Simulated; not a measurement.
Ta2O5:

```
Ta O
1.0
     3.67700    0.00000    0.00000
     0.00000    3.89700    0.00000
     0.00000    0.00000    6.21700
Ta O
2 5
Direct
  0.00000 0.00000 0.00000
  0.50000 0.00000 0.50000
  0.00000 0.50000 0.00000
  0.50000 0.00000 0.00000
  0.50000 0.50000 0.50000
  0.00000 0.00000 0.68100
  0.00000 0.00000 0.31900
```

Base run:

* Program: an electronic-structure code
* Functional: PBE
* Potentials or basis: built-in PAW
* Cutoff: 500 eV
* Density cutoff: 2000 eV
* k mesh: 7 × 7 × 5
* Occupations: fermi-dirac, width 0.05 eV
* Spin: no spin polarisation

Its results: band gap on the k mesh 0.36 eV, indirect (least direct gap 0.54 eV); pressure 8.6 GPa; largest force 0.848 eV/Å.

Q: The run is repeated on the same cell with these changes: functional from PBE to r2SCAN; cutoff from 500 eV to 500 eV (not typed: the program's choice for these potentials); spin from no spin polarisation to spin-orbit coupling, no magnetisation; potential files from those of the base run to others of the same set. What comes out?

A: Band gap on the k mesh 0.51 eV, indirect (least direct gap 0.83 eV); pressure 2.5 GPa; largest force 0.777 eV/Å.

Several settings changed at once, so the effect can't be laid on one alone.

Caveats: odd divisions of the mesh miss points on the zone boundary, where band edges often lie, so the gap on the mesh can be too wide (some runs); spin-orbit coupling is left out, which moves the levels of the heavy elements (some runs); the k mesh misses the band edges, so the gap on the mesh is wider than the one along the path (some runs); the PAW data sets come from PBE, with cores solved anew for the run's functional, which leaves a small shift of forces and pressure (some runs).

Wall time of the runs with 7 atoms in the input: PBE single point, 2.5 s; r2SCAN band structure with spin-orbit coupling, 93 s. They ran on 4 threads of Arm Neoverse V2. Launch command: `dft run input.yaml --threads 4 --pin off --max-ram 11264MiB --backend cpu --events-out ev --progress --plain --runs-dir out`. Each time covers all that its run computed. The hosts were shared, so the times are rough. The program was a development build.
